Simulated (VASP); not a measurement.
Crystal: TaRu.

```
CELL_PARAMETERS angstrom
1.65412 -2.34161 0.00000
1.65412 2.34161 0.00000
0.00000 0.00000 4.16242
ATOMIC_POSITIONS crystal
Ta 0.50000 0.50000 0.50000
Ru 0.00000 0.00000 0.00000
```

The cell comes from a database or a generator and needn't be the stable form of this composition.

* Program: VASP 6.6.1
* Task: single point
* Functional: PBEsol
* Potentials or basis: VASP PAW PBE potentials, release 64 (Ta_pv, Ru_pv)
* Cutoff: 520 eV
* k mesh: 10 × 10 × 7
* Occupations: fermi-dirac, width 0.05 eV
* Spin: no spin polarisation

On this cell: pressure -8.6 GPa; largest force under 0.003 eV/Å; band gap on the k mesh none (metal or under the smearing width).

The same run follows on a disturbed copy (atoms moved at random, drawn with an rms of 0.05 Å):

```xyz
2
Lattice="1.6541 -2.3416 0.0000 1.6541 2.3416 0.0000 0.0000 0.0000 4.1624" Properties=species:S:1:pos:R:3 pbc="T T T"
Ta    1.6834    0.0026    2.0644
Ru   -0.0193   -0.0762   -0.0576
```

Question: What does the disturbed cell give?

Answer: The energy (extrapolated to zero smearing) moves by +12.0 meV/atom; pressure -8.2 GPa; largest force 0.515 eV/Å; band gap on the k mesh none (metal or under the smearing width).

Forces on the atoms (eV/Å):
```
Ta  -0.206 -0.283 -0.378
Ru   0.206  0.283  0.378
```

Stress tensor (GPa, compression positive):
```
-7.27 -0.09  0.23
-0.09 -9.73  0.22
 0.23  0.22 -7.49
```

Caveats: the PAW data sets were made with another functional, which shifts forces and pressure a little.

Cost: of two timed runs behind this (PBEsol single point; inputs of 2 atoms), the shorter needed 59 s of wall time and the longer 95 s, on one MPI rank of Intel Xeon Platinum 8488C (Sapphire Rapids). Launch command: `mpirun -np 1 vasp_std > vasp.out`. The hosts were shared with other jobs.
